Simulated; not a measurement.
## TiGe2: field gradients at two levels of theory

Cell: a COD entry, its atoms then relaxed with PBE in this cell.

Space group Fddd:1 (No. 70); a = 5.0300, b = 8.5940, c = 8.8640 Å.

| site | Wyckoff | site symmetry | x | y | z |
| --- | --- | --- | --- | --- | --- |
| Ti | 8a | 222 | 0.0000 | 0.0000 | 0.0000 |
| Ge | 16g | ..2 | 0.5000 | 0.5000 | 0.6700 |

One atom of each set is listed; the run and its k-mesh use a cell of 6 atoms with edges of 6.17, 5.10, 4.98 Å.

First run. Method: Kohn–Sham DFT, PBE, plane waves and PAW, scalar-relativistic, 420 eV cutoff, Γ-centred 12×12×12 k-points, Fermi–Dirac smearing 0.05 eV.

```tsv
site	V_zz (10²¹ V/m²)	η
Ti	-3.33	0.66
Ge	-11.97	0.26
```

Second run. The same atoms and settings, except that the functional is LDA.

**Question.** Given the first result, estimate the second.

**Answer.** 

| site | V_zz | η | change of V_zz |
| --- | --- | --- | --- |
| Ti | -3.33 | 0.65 | 0.00 |
| Ge | -12.16 | 0.26 | -0.19 |

The largest change of V_zz is on Ge, from -11.97 to -12.16. In per cent, |V_zz| changes by 0 on Ti, +2 on Ge (all sites that start above 2).

With no gap above 0.1 eV, as in a metal, the gradients converge slowly in k; expect changes of a tenth or more on a denser mesh.
For the first run: At this cell the PBE pressure is 2.9 GPa (principal stresses up to 8 GPa in size), so it isn't the equilibrium cell of PBE.
For the second run: At this cell the LDA pressure is -5 GPa (principal stresses up to 10 GPa in size), so with LDA the cell would shrink if it were relaxed.

Timing: of two timed runs behind this (inputs of 6 atoms), the shorter needed 82 s of wall time and the longer 2.2 min, on one thread of Intel Xeon Platinum 8488C (Sapphire Rapids). Launch command: `dft run input.yaml --threads 1 --pin off --max-ram 3072MiB --backend cpu --events-out ev --progress --plain --runs-dir out`. The hosts were shared with other jobs. The program was a development build.
